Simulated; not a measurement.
# LiAlO₂: what symmetry allows forces and stress to be

```yaml
crystal:
  lattice:
    - [1.54967, 0.76071, 4.87384]
    - [-1.02733, 0.59312, 4.74753]
    - [0.11603, -1.72243, 4.87384]
  atoms:
    - { symbol: Li, position: [0.03880, 0.95501, 0.03880] }
    - { symbol: Al, position: [0.50277, 0.48246, 0.50277] }
    - { symbol: O, position: [0.19674, 0.29392, 0.19674] }
    - { symbol: O, position: [0.76169, 0.76861, 0.76169] }
```

All numbers below come from DFT PBE, scalar-relativistic, plane waves, PAW.

Settings: cutoff 420 eV, Γ-centred mesh 9×9×9 on the computed 4-atom cell, Gaussian smearing of 0.02 eV; no spin polarisation.

This distorted cell has space group Cm, with 2 operations.

Problem. Without a calculation: in which directions can each atom feel a force?

Solution. A force must be left unchanged by every operation that keeps its atom in place, so it lies in the space that those operations leave fixed. Atoms that the group maps onto each other feel forces of one size.
| atom | site symmetry | operations at the site | equivalent to atom | allowed force (Cartesian) |
| --- | --- | --- | --- | --- |
| Li1 | m | 2 | 1 | in the plane normal to (0.50, 0.87, 0.00) |
| Al2 | m | 2 | 2 | in the plane normal to (0.50, 0.87, 0.00) |
| O3 | m | 2 | 3 | in the plane normal to (0.50, 0.87, 0.00) |
| O4 | m | 2 | 4 | in the plane normal to (0.50, 0.87, 0.00) |

That leaves 8 independent force components of 12, tied by 2 conditions that the forces sum to zero, so 6 remain. A relaxation in this cell that keeps the symmetry moves the atoms in these directions alone.

Problem. And the stress tensor?

Solution. It must be invariant under the point group, which leaves 4 independent components. Linear relations between components hold in this frame.

Problem. Do the computed values obey this?

Solution. Yes. Forces (eV/Å):
```
Li1  0.009 -0.005 -0.911
Al2 -3.541  2.044  3.899
O3  -0.027  0.016  2.074
O4   3.559 -2.055 -5.062
```

Stress (GPa, compression positive, xx yy zz yz xz xy): 72.96 40.18 33.45 9.49 -16.44 -28.39. The program imposes the same operations on density, forces and stress, so this confirms the analysis and is no independent test of the calculation.

Run time: the PBE single point behind this (4 atoms in its input) took 15 s (wall time) on one thread (processor not recorded). Command: `dft run input.yaml --threads 1 --pin off --max-ram 1331MiB --backend cpu --events-out ev --progress --plain --runs-dir out`. The program was a development build.
